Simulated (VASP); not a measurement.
A run of VASP 6.6.1 is set up as follows.

File INCAR:

```
ALGO = Fast ; DIPOL = 0.5 0.5 0.480
EDIFF = 1E-6 ; ENCUT = 520
GGA = PS ; IDIPOL = 3
ISIF = 2 ; ISMEAR = 0
LASPH = True ; LCHARG = False
LDIPOL = True ; LREAL = False
LWAVE = False ; NBANDS = 45
NELM = 100 ; PREC = Accurate
SIGMA = 0.1
```

The input KPOINTS:

```
k-points
0
Gamma
  9 9 1
```

The input POSCAR:

```
Zr4C4O
1.0
    3.3015289951      0.0000000000      0.0000000000
    0.0000000000      3.3015289951      0.0000000000
    0.0000000000      0.0000000000     26.0036006222
Zr C O
4 4 1
Direct
    0.0000000000      0.0000000000      0.3268778091
    0.5000000000      0.5000000000      0.4166551279
    0.0000000000      0.0000000000      0.5059252385
    0.5000000000      0.5000000000      0.5938063777
    0.5000000000      0.5000000000      0.3268778091
    0.0000000000      0.0000000000      0.4166551279
    0.5000000000      0.5000000000      0.5064520192
    0.0000000000      0.0000000000      0.5888996271
    0.0000000000      0.0000000000      0.6412311745
```

Potentials or basis: VASP PAW PBE potentials, release 64 (Zr_sv, C, O).

Launch:

```bash
$ cat potpaw_PBE.64/Zr_sv/POTCAR potpaw_PBE.64/C/POTCAR potpaw_PBE.64/O/POTCAR > POTCAR
$ mpirun -np 1 vasp_std > vasp.out
```

(1) What does it give for the band gap on the k mesh?

(2) Predict the largest force.

Answers

(1) none (metal or under the smearing width).

(2) 1.189 eV/Å.

Caveat: the PAW data sets were made with another functional, which shifts forces and pressure a little.

Time and hardware: the PBEsol single point behind this (9 atoms in its input) took 8.4 min of wall time on one MPI rank of Intel Xeon Platinum 8488C (Sapphire Rapids). The host was shared with other jobs, which can slow a run.
